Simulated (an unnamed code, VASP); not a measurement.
**One calculation of ZrH, two programs**

File INCAR:

```
PREC     = Accurate       # precision mode
ENCUT    = 520            # plane-wave cutoff, eV
EDIFF    = 1E-7           # SCF threshold, eV
ISMEAR   = -1             # smearing method
SIGMA    = 0.05           # smearing width, eV
LREAL    = F              # projectors in reciprocal space
LASPH    = T              # aspherical terms in the spheres
NELM     = 100            # most SCF steps
ALGO     = Normal         # electronic algorithm
ISIF     = 2              # what is computed and relaxed
LWAVE    = F              # write WAVECAR
LCHARG   = F              # write CHGCAR
GGA      = PE             # functional
NBANDS   = 21             # bands
```

The input KPOINTS:

```
Automatic mesh
0
Gamma
  8 8 6
```

The input POSCAR:

```
ZrH
1.0
    3.1765937013      0.0000000000      0.0000000000
    0.0000000000      3.1765937013      0.0000000000
    0.0000000000      0.0000000000      4.8469920659
Zr H
2 2
Direct
    0.5000000000      0.0000000000      0.5000000000
    0.0000000000      0.5000000000      0.0000000000
    0.0000000000      0.0000000000      0.2500000000
    0.0000000000      0.0000000000      0.7500000000
```

Contents of input.yaml:

```yaml
crystal:
  lattice:
    - [3.1765937013, 0.0, 0.0]
    - [0.0, 3.1765937013, 0.0]
    - [0.0, 0.0, 4.8469920659]
  atoms:
    - { symbol: Zr, position: [0.5, 0.0, 0.5] }
    - { symbol: Zr, position: [0.0, 0.5, 0.0] }
    - { symbol: H, position: [0.0, 0.0, 0.25] }
    - { symbol: H, position: [0.0, 0.0, 0.75] }
hamiltonian:
  xc: pbe
  pseudopotentials: { kind: paw }
kpoints:
  mp_grid: { grid: [8, 8, 6] }
scf:
  occupations: { method: fermi_dirac, width: 0.05 }
output:
  forces: true
  stress: true
  eigenvalues: true
  write_density: true
  write_potential: true
  elf: true
  volumetric_format: npy
```

Change from the starting cell: volume scaled by 0.94.

Alike in both runs: task single point; functional PBE; k mesh 8 × 8 × 6; occupations fermi-dirac, width 0.05 eV; no spin polarisation.

|  | VASP | unnamed code |
| --- | --- | --- |
| version | VASP 6.6.1 | unnamed code |
| potentials or method | VASP PAW PBE potentials, release 64 (Zr_sv, H) | unnamed-code PAW |
| plane-wave cutoff (eV) | 520 | 420 |
| valence electrons in the cell | 26 | 26 |

The unnamed code gave:

| Property | Result |
| --- | --- |
| gap on the k mesh at the Fermi level (eV) | none |
| pressure (GPa) | 9.3 |
| largest component of the traceless stress (GPa) | 1.63 |

Question: What did VASP give for the same quantities?

Answer: gap on the k mesh at the Fermi level (eV): none; pressure (GPa): 9.2; largest component of the traceless stress (GPa): 1.62.

A gap of «none» marks a metal or a gap that the smearing closes.

Cost of the runs:

|  | VASP | unnamed code |
| --- | --- | --- |
| wall time | not given | 1.4 s |
| run on | 1 core | 2 threads |
| processor | Intel Xeon Platinum 8488C (Sapphire Rapids) | Intel Xeon Platinum 8375C (Ice Lake) |
| launch command | `mpirun -np 1 vasp_std > vasp.out` | `dft run input.yaml --threads 2 --pin off --max-ram 5120MiB --backend cpu --events-out ev --progress --plain --runs-dir out` |

Each run was timed once on a shared host, so it is rough. A time includes anything else that the run computed. The unnamed code was a development build. These times show the scale of the cost.
